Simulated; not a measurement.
# GaSn3: the effect of strain

The system is GaSn3.

```
CELL_PARAMETERS angstrom
-2.24968 2.24968 4.91073
2.24968 -2.24968 4.91073
2.24968 2.24968 -4.91073
ATOMIC_POSITIONS crystal
Sn 0.50000 0.50000 0.00000
Sn 0.25000 0.75000 0.50000
Sn 0.75000 0.25000 0.50000
Ga 0.00000 0.00000 0.00000
```

The cell comes from a database or a generator and needn't be the stable form of this composition.

The cell isn't the ideal one: strained by -1 %.

Alike in all runs:

```yaml
Program: an electronic-structure code
Task: single point
Functional: PBE
Potentials_or_basis: built-in PAW
Cutoff: "420 eV (not typed: the program's choice for these potentials)"
k_mesh: 6 × 6 × 6
Occupations: fermi-dirac, width 0.05 eV
Spin: no spin polarisation
```

| strain | pressure (GPa) |
| --- | --- |
| -0.01 | ? |
| 0.01 | 0.6 |
| 0.02 | -0.2 |

Problem. What does the run with strain -0.01 give?

Solution. Pressure 2.7 GPa.

Time and hardware: 3 timed runs behind this (PBE single point; inputs of 4 atoms) needed 2.9 to 3.4 s of wall time each, on 2 threads of Arm Neoverse V2. The hosts were shared, so the times are rough. The program was a development build.
